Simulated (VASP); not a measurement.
# AlPt3 (Pm-3m) in VASP: further runs, part 2 of 2

VASP 6.6.1. Earlier steps stand in the parts before.

**4. Single point, PBE (strained and moved within the space group)**

INCAR

```
SYSTEM = AlPt3
  PREC = Accurate
  ENCUT = 520
  EDIFF = 1E-7
  ISMEAR = 0
  SIGMA = 0.1
  LREAL = .FALSE.
  LASPH = .TRUE.
  NELM = 100
  ALGO = Normal
  ISIF = 2
  LWAVE = .FALSE.
  LCHARG = .TRUE.
  GGA = PE
  LELF = .TRUE.
  LVHAR = .TRUE.
  NBANDS = 24
```

KPOINTS

```
Automatic mesh
0
G
  12 12 12
  0 0 0
```

POSCAR

```
AlPt3
1.0
    3.8628967144      0.0000000000      0.0000000000
    0.0000000000      3.8628967144      0.0000000000
    0.0000000000      0.0000000000      3.8628967144
Al Pt
1 3
Direct
    0.0000000000      0.0000000000      0.0000000000
    0.0000000000      0.5000000000      0.5000000000
    0.5000000000      0.5000000000      0.0000000000
    0.5000000000      0.0000000000      0.5000000000
```

Potentials or basis: VASP PAW PBE potentials, release 64 (Al, Pt).

On the command line:

```bash
$ cat potpaw_PBE.64/Al/POTCAR potpaw_PBE.64/Pt/POTCAR > POTCAR
$ mpirun -np 1 vasp_std > vasp.out
```

OUTCAR:

```text
SYSTEM = AlPt3
   PREC = Accurate
   ENCUT = 520
   EDIFF = 1E-7
   ISMEAR = 0
   LREAL = .FALSE.
   LASPH = .TRUE.
   NELM = 100
   ISIF = 2
   GGA = PE

 ion  position               nearest neighbor table
   1  0.000  0.000  0.000-   2 2.73   3 2.73   4 2.73   2 2.73   4 2.73   2 2.73   3 2.73   2 2.73
                             3 2.73   4 2.73   4 2.73   3 2.73
   2  0.000  0.500  0.500-   1 2.73   3 2.73   4 2.73   1 2.73   3 2.73   1 2.73   4 2.73   1 2.73
                             3 2.73   4 2.73   3 2.73   4 2.73
   3  0.500  0.500  0.000-   1 2.73   2 2.73   4 2.73   2 2.73   4 2.73   1 2.73   4 2.73   4 2.73
                             1 2.73   2 2.73   2 2.73   1 2.73
   4  0.500  0.000  0.500-   1 2.73   2 2.73   3 2.73   1 2.73   3 2.73   2 2.73   3 2.73   3 2.73
                             1 2.73   2 2.73   1 2.73   2 2.73

  LATTYP: Found a simple cubic cell.
 ALAT       =     3.8628967144

  Lattice vectors:

 A1 = (   3.8628967144,   0.0000000000,   0.0000000000)
 A2 = (   0.0000000000,   3.8628967144,   0.0000000000)
 A3 = (   0.0000000000,   0.0000000000,   3.8628967144)

Analysis of symmetry for initial positions (statically):
=====================================================================
 Subroutine PRICEL returns:
 Original cell was already a primitive cell.

 Routine SETGRP: Setting up the symmetry group for a
 simple cubic supercell.

 Subroutine GETGRP returns: Found 48 space group operations
 (whereof 48 operations were pure point group operations)
 out of a pool of 48 trial point group operations.

The static configuration has the point symmetry O_h .

Analysis of symmetry for dynamics (positions and initial velocities):
=====================================================================
 Subroutine PRICEL returns:
 Original cell was already a primitive cell.

 Routine SETGRP: Setting up the symmetry group for a
 simple cubic supercell.

 Subroutine GETGRP returns: Found 48 space group operations
 (whereof 48 operations were pure point group operations)
 out of a pool of 48 trial point group operations.

The dynamic configuration has the point symmetry O_h .

 Subroutine INISYM returns: Found 48 space group operations
 (whereof 48 operations are pure point group operations),
 and found     1 'primitive' translations

----------------------------------------------------------------------------------------

                                     Primitive cell

  volume of cell :      57.6420

  direct lattice vectors                    reciprocal lattice vectors
     3.862896714  0.000000000  0.000000000     0.258873088  0.000000000  0.000000000
     0.000000000  3.862896714  0.000000000     0.000000000  0.258873088  0.000000000
     0.000000000  0.000000000  3.862896714     0.000000000  0.000000000  0.258873088

  length of vectors
     3.862896714  3.862896714  3.862896714     0.258873088  0.258873088  0.258873088

  position of ions in fractional coordinates (direct lattice)
     0.000000000  0.000000000  0.000000000
     0.000000000  0.500000000  0.500000000
     0.500000000  0.500000000  0.000000000
     0.500000000  0.000000000  0.500000000

  ion indices of the primitive-cell ions
   primitive index   ion index
                 1           1
                 2           2
                 3           3
                 4           4

----------------------------------------------------------------------------------------

 KPOINTS: Automatic mesh

[... 21 lines left out ...]

 Following reciprocal coordinates:
            Coordinates               Weight
  0.000000  0.000000  0.000000      1.000000
  0.083333  0.000000  0.000000      6.000000
  0.166667  0.000000  0.000000      6.000000
  0.250000  0.000000  0.000000      6.000000
  0.333333  0.000000  0.000000      6.000000
  0.416667  0.000000  0.000000      6.000000
[... 16 lines left out ...]
  0.333333  0.333333  0.000000     12.000000
  0.416667  0.333333  0.000000     24.000000
 [... further k-points ...]
   k-points           NKPTS =     84   k-points in BZ     NKDIM =     84   number of bands    NBANDS=     24
   number of dos      NEDOS =    301   number of ions     NIONS =      4
   total plane-waves  NPLWV =  27000
   dimension x,y,z NGX =    30 NGY =   30 NGZ =   30
   dimension x,y,z NGXF=    60 NGYF=   60 NGZF=   60
   ions per type =               1   3
   NGX,Y,Z   is equivalent  to a cutoff of  12.91, 12.91, 12.91 a.u.
   NGXF,Y,Z  is equivalent  to a cutoff of  25.82, 25.82, 25.82 a.u.
 SYSTEM =  AlPt3
   PREC   = accura    normal or accurate (medium, high low for compatibility)
   ISTART =      0    job   : 0-new  1-cont  2-samecut
   ICHARG =      2    charge: 1-file 2-atom 10-const
   ISPIN  =      1    spin polarized calculation?
   LNONCOLLINEAR =      F non collinear calculations
   LSORBIT =      F    spin-orbit coupling
   LASPH  =      T    aspherical Exc in radial PAW
   ENCUT  =  520.0 eV  38.22 Ry    6.18 a.u.   7.18  7.18  7.18*2*pi/ulx,y,z
   NELM   =    100;   NELMIN=  2; NELMDL= -5     # of ELM steps
   EDIFF  = 0.1E-06   stopping-criterion for ELM
   LREAL  =      F    real-space projection
   EDIFFG = 0.1E-05   stopping-criterion for IOM
   NSW    =      0    number of steps for IOM
   IBRION =     -1    ionic relax: 0-MD 1-quasi-New 2-CG
   NFREE  =      0    steps in history (QN), initial steepest desc. (CG)
   ISIF   =      2    stress and relaxation
   ISYM   =      2    0-nonsym 1-usesym 2-fastsym
   POTIM  = 0.5000    time-step for ionic-motion
   TEBEG  =    0.0;   TEEND  =   0.0 temperature during run
   PSTRESS=    0.0 pullay stress
   NELECT =      33.0000    total number of electrons
   NUPDOWN=      -1.0000    fix difference up-down
   EMIN   =  10.00;   EMAX   =-10.00  energy-range for DOS
   EFERMI =   0.00;   METHOD = LEGACY
   ISMEAR =     0;   SIGMA  =   0.10  broadening in eV -4-tet -1-fermi 0-gaus
   EFERMI_NEDOS =   21; number of points for ismear=-14 and -15
   IALGO  =     38    algorithm
   IMIX   =      4    mixing-type and parameters
     AMIX     =   0.40;   BMIX     =  1.00
     AMIX_MAG =   1.60;   BMIX_MAG =  1.00
  volume/ion in A,a.u.               =      14.41        97.25
  Fermi-wavevector in a.u.,A,eV,Ry     =   1.359355  2.568809 25.141490  1.847847
  Thomas-Fermi vector in A             =   2.486110
   LORBIT       =      0    0 simple, 1 ext, 2 COOP (PROOUT), +10 PAW based schemes
   GGA     = PE    functional components
   LHFCALC =     F    Hartree Fock is set to
   AEXX    =    0.0000 exact exchange contribution
   IVDW    =     0    specifies the selected vdW correction
   LEPSILON=     F    determine dielectric tensor
   LRPA    =     F    only Hartree local field effects (RPA)
 non-spin polarized calculation
 Gauss-broadening in eV      SIGMA  =   0.10
  energy-cutoff  :      520.00
  volume of cell :       57.64
 maximum number of plane-waves:      1596
 NGX is ok and might be reduce to    30
   NGX = 15   NGY = 15   NGZ = 15

 number of electron      32.9999990 magnetization

 Free energy of the ion-electron system (eV)
  ---------------------------------------------------
  ext. energy  EPLUGINS =         0.00000000
  ---------------------------------------------------
  free energy    TOTEN  =       -24.70487377 eV

  energy without entropy =      -24.68855766  energy(sigma->0) =      -24.69671571

 E-fermi :  11.2745     XC(G=0): -12.9948

 val. band max:       11.2737592016   @ k =   0.4167   0.1667   0.0000
 cond. band min:      11.2785047590   @ k =   0.2500   0.1667   0.1667
 fundamental gap:      0.0047455574
 Fermi energy:        11.2745444622

 k-point     1 :       0.0000    0.0000    0.0000
  band No.  band energies     occupation
      1       0.3787      2.00000
      2       3.7241      2.00000
      3       5.1355      2.00000
      4       5.1355      2.00000
      5       5.1355      2.00000
      6       5.1386      2.00000
[... 637 lines left out ...]
     23      20.3961      0.00000
     24      21.2140      0.00000

 [... further k-points ...]
[... 5 lines left out ...]
  --------------------------------------------------------------------------------------
  -------------------------------------------------------------------------------------
  Total        3.7727424      3.7727424      3.7727424      0.0000000     -0.0000000      0.0000000
  in kB      104.8644907    104.8644907    104.8644907      0.0000000     -0.0000000      0.0000000
  external PRESSURE =     104.8644907 kB  Pullay stress =       0.0000000 kB

 VOLUME and BASIS-vectors are now :
 -----------------------------------------------------------------------------
  energy-cutoff  :      520.00
  volume of cell :       57.64
      direct lattice vectors                 reciprocal lattice vectors
     3.862896714  0.000000000  0.000000000     0.258873088  0.000000000  0.000000000
     0.000000000  3.862896714  0.000000000     0.000000000  0.258873088  0.000000000
     0.000000000  0.000000000  3.862896714     0.000000000  0.000000000  0.258873088

 POSITION                                       TOTAL-FORCE (eV/Angst)
 -----------------------------------------------------------------------------------
      0.00000      0.00000      0.00000         0.000000      0.000000      0.000000
      0.00000      1.93145      1.93145         0.000000      0.000000      0.000000
      1.93145      1.93145      0.00000         0.000000      0.000000      0.000000
      1.93145      0.00000      1.93145         0.000000      0.000000      0.000000
 -----------------------------------------------------------------------------------
    total drift:                                0.000000      0.000000     -0.000000

  FREE ENERGIE OF THE ION-ELECTRON SYSTEM (eV)
  ---------------------------------------------------
  free  energy   TOTEN  =       -24.7048737662 eV

  energy  without entropy=      -24.6885576601  energy(sigma->0) =      -24.69671571
```

OSZICAR:

```text
N       E                     dE             d eps       ncg     rms          rms(c)
DAV:   1     0.178838990281E+03    0.17884E+03   -0.15560E+04  4032   0.126E+03
DAV:   2    -0.216335663873E+02   -0.20047E+03   -0.18524E+03  4648   0.277E+02
DAV:   3    -0.263697307714E+02   -0.47362E+01   -0.46775E+01  4872   0.423E+01
DAV:   4    -0.264041141118E+02   -0.34383E-01   -0.34379E-01  4560   0.393E+00
DAV:   5    -0.264045112818E+02   -0.39717E-03   -0.39716E-03  5064   0.447E-01    0.214E+01
DAV:   6    -0.248480459366E+02    0.15565E+01   -0.36560E+00  4480   0.147E+01    0.101E+01
DAV:   7    -0.247352808300E+02    0.11277E+00   -0.10815E-01  4352   0.201E+00    0.485E+00
DAV:   8    -0.247052493954E+02    0.30031E-01   -0.25825E-02  4672   0.981E-01    0.365E-01
DAV:   9    -0.247048774717E+02    0.37192E-03   -0.16879E-03  4528   0.235E-01    0.114E-01
DAV:  10    -0.247048762193E+02    0.12524E-05   -0.17078E-04  4976   0.884E-02    0.279E-02
DAV:  11    -0.247048732929E+02    0.29264E-05   -0.10296E-05  4704   0.245E-02    0.199E-02
DAV:  12    -0.247048739669E+02   -0.67401E-06   -0.32566E-06  4632   0.123E-02    0.277E-03
DAV:  13    -0.247048737278E+02    0.23912E-06   -0.82316E-08  3440   0.202E-03    0.867E-04
DAV:  14    -0.247048737662E+02   -0.38389E-07   -0.82068E-09  2496   0.651E-04
   1 F= -.24704874E+02 E0= -.24696716E+02  d E =-.163161E-01
```

stdout:

```text
POSCAR found type information on POSCAR AlPt
 POSCAR found :  2 types and       4 ions
 scaLAPACK will be used
 LDA part: xc-table for (Slater+PW92), standard interpolation
 POSCAR, INCAR and KPOINTS ok, starting setup
 FFT: planning ... GRIDC
 FFT: planning ... GRID_SOFT
 FFT: planning ... GRID
 WAVECAR not read
 entering main loop
```

Wall time 79 s (1 thread of Intel Xeon Platinum 8375C at 2.90GHz (Ice Lake), shared host); peak memory 0.24 GiB.

Results:

```
Free energy            : -24.7049 eV
Pressure               : 10.5 GPa
Band gap on the k mesh : none (metal or under the smearing width)
```

Levels at points of the mesh, in eV from the Fermi level:
| k point | band 14 | band 15 | band 16 | band 17 | band 18 | band 19 | band 20 | band 21 |
| --- | --- | --- | --- | --- | --- | --- | --- | --- |
| (0.00, 0.00, 0.00) | 0.15 | 0.15 | 0.15 | 0.66 | 0.66 | 0.66 | 6.33 | 7.39 |
| (0.50, 0.00, 0.00) | -2.24 | -2.01 | -0.78 | 0.67 | 4.07 | 5.76 | 5.76 | 5.79 |
| (0.50, 0.50, 0.00) | -2.60 | -1.76 | -1.63 | -0.90 | 1.76 | 1.76 | 6.79 | 8.46 |
| (0.50, 0.50, 0.50) | -1.86 | -1.86 | -0.44 | 0.17 | 0.17 | 0.17 | 3.78 | 4.62 |
